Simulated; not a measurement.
## Two states of Ni₂H

```
Ni H
1.0
     1.34212    2.32462    0.00000
    -1.34212    2.32462    4.37522
     2.68424    0.00000    4.37522
Ni H
4 2
Cartesian
  2.6842 1.5498 5.5171
  1.3421 3.8744 5.5171
  1.3421 0.7749 3.4827
  0.0000 3.0995 3.4827
  1.3421 2.3246 4.4977
  1.3421 2.3246 0.1225
```

Method: r2SCAN, with U_eff = 6.51 eV on Ni d (atomic projectors); PAW, plane waves to 500 eV, 7×7×7 Γ-centred mesh, fermi-dirac occupations (width 0.1 eV), atoms fixed.

State A: Ni1 up, Ni2 up, Ni3 down, Ni4 down (collinear spin). State B: Ni1 up, Ni2 up, Ni3 up, Ni4 up (collinear spin).

Q: Which state is lower, and how do they differ?

A: State B is lower by 7.6 meV an atom at zero smearing. So small a gap isn't resolved on this mesh where a state is a metal.

| state | free energy (meV/atom) | largest moment in a small sphere (μB) | net moment (μB/cell) | gap on mesh (eV) | pressure (GPa) | largest force (eV/Å) |
| --- | --- | --- | --- | --- | --- | --- |
| A | 7.6 | 0.89 | 0.00 | metal | 3.6 | 1.56 |
| B | 0.0 | 0.89 | 3.85 | metal | 3.5 | 1.45 |

Origin: a database entry at a rescaled volume. Caveats: the k mesh is coarse if the cell is a metal; atoms or cell far from equilibrium.

Time and hardware: of two timed runs behind this (inputs of 6 atoms), the shorter took 4.7 min of wall time and the longer 7 min, on one thread (processor not recorded). The program was a development build.
